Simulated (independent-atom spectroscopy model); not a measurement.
**CrAgS₂: photoelectron survey**

Material: CrAgS₂, density 5.144 g/cm³ (from a cell in the Crystallography Open Database). Simulated without chemical shifts from Dirac-Slater cross sections, dipole angular factors and TPP-2M paths; analyser transmission is flat. The TPP-2M gap parameter is set to 0, which shortens the paths if the solid is an insulator. At this photon energy non-dipole terms are ignored and TPP-2M is extrapolated. Listed are full shells bound by more than 14 eV, with kinetic energy above 150 eV and area above 1 % of the strongest (a doublet is listed only if both partners pass the cuts on binding and kinetic energy, and then whole if its stronger partner passes 1 %); Auger lines and the 2s levels of N, O and F are left out, and shallow levels are bands in real solids.

Input settings:

```yaml
task: "xps"
elements: ["Cr", "Ag", "S"]
counts: [1, 1, 2]
density: 5.144   # g/cm^3
photon_energy: 9251.7   # eV
source_analyser_angle: 54.7   # deg
valence_electrons: 29
tpp_gap_parameter: 0.0   # eV
```

Conditions: photon energy 9251.7 eV, 54.7° between source and analyser.

```
binding energy (eV)  assignment  relative intensity
               58.3    Ag 4p3/2                 3.7
               63.7    Ag 4p1/2                 2.2
               74.1       Cr 3s                 2.1
               97.0       Ag 4s                 4.0
              230.9        S 2s                 6.4
              368.3    Ag 3d5/2                 4.2
              374.0    Ag 3d3/2                 3.0
              573.0    Ag 3p3/2                21.7
              574.1    Cr 2p3/2                 4.7
              583.8    Cr 2p1/2                 2.5
              603.8    Ag 3p1/2                12.5
              696.0       Cr 2s                14.1
              719.0       Ag 3s                19.5
             2472.0        S 1s                74.9
             3351.0    Ag 2p3/2               100.0
             3524.0    Ag 2p1/2                56.7
             3806.0       Ag 2s                69.3
             5989.0       Cr 1s                88.5
```

Q: How do the shares of the listed intensity compare with the atomic fractions?

A: Ag: 60.5 % of the intensity, 25.0 % of the atoms; Cr: 22.9 % of the intensity, 25.0 % of the atoms; S: 16.6 % of the intensity, 50.0 % of the atoms. Subshell cross sections and mean free paths differ from peak to peak.
